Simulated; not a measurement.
Crystal: HgS.

```xyz
2
Lattice="0.0000 2.7908 2.7908 2.7908 0.0000 2.7908 2.7908 2.7908 0.0000" Properties=species:S:1:pos:R:3 pbc="T T T"
Hg    0.0000    0.0000    0.0000
S     2.7908    2.7908    2.7908
```

Measurements of this composition are mostly on another form, of space group No. 152.

Base run:

- Program: an electronic-structure code
- Functional: PBEsol
- Potentials or basis: built-in PAW
- Cutoff: 420 eV (not typed: the program's choice for these potentials)
- k mesh: 8 × 8 × 8
- Occupations: fermi-dirac, width 0.05 eV
- Spin: no spin polarisation

Its results: band gap on the k mesh none (metal or under the smearing width); pressure -4.9 GPa.

The run is repeated on the same cell with these changes: functional from PBEsol to LDA. What comes out?

Band gap on the k mesh none (metal or under the smearing width); pressure -7.1 GPa.

LDA binds more tightly than PBEsol, so the same cell stands under less pressure.

Caveats: spin-orbit coupling is left out, which moves the levels of the heavy elements; the PAW data sets come from PBE, with cores solved anew for the run's functional, which leaves a small shift of forces and pressure.

Wall time of the runs with 2 atoms in the input: PBEsol band structure, 2 s; LDA band structure, 2.4 s. They ran on 2 threads of AMD EPYC 7R43 (Zen 3). Each time covers all that its run computed. The hosts were shared, so the times are rough. The program was a development build.
